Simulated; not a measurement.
# How the vibrations of BN change with volume

Computed with an electronic-structure code, DFT PBE, scalar-relativistic, plane waves, PAW. Settings: 420 eV plane-wave cutoff, Γ-centred 12×12×12 mesh, fixed occupations. No spin polarisation. Phonons by linear response, acoustic sum rule imposed.

Relaxed structure:
```
B N
1.0
     0.00000    1.81234    1.81234
     1.81234    0.00000    1.81234
     1.81234    1.81234    0.00000
B N
1 1
Cartesian
  0.0000 0.0000 0.0000
  2.7185 2.7185 2.7185
```

Cells at 0.98 and 1.02 times the equilibrium volume were relaxed in shape and atoms as far as symmetry leaves them free; γ = −d ln ν / d ln V, modes matched by rank.

**Question.** Give the optical frequencies at Γ without the LO field (cm⁻¹) at the three volumes and the mode Grüneisen parameters.

**Answer.**
```csv
0.98 V,V,1.02 V,γ,degeneracy
1052,1026,1002,1.24,3
```

**Question.** What pressures hold the two strained cells, and what bulk modulus follows?

**Answer.** 7.79 GPa at 0.98 V and -7.08 GPa at 1.02 V, so B = −dP/d ln V ≈ 372 GPa.

**Question.** How does the gap respond?

**Answer.** It is 4.48, 4.46 and 4.44 eV at 0.98, 1 and 1.02 V: dE_g/d ln V = -1.1 eV.

**Question.** And the dielectric constants (a third of the trace)?

**Answer.** ε∞: 4.59, 4.61, 4.64; ε0: 6.9, 7.0, 7.1, in order of rising volume.

Timing: 6 of the runs behind this took 1 to 13 s of wall time each (median 7.5 s), on one thread of Arm Neoverse V2 or Intel Xeon Platinum 8259CL (Skylake/Cascade Lake). The hosts were shared with other jobs. The program was a development build.
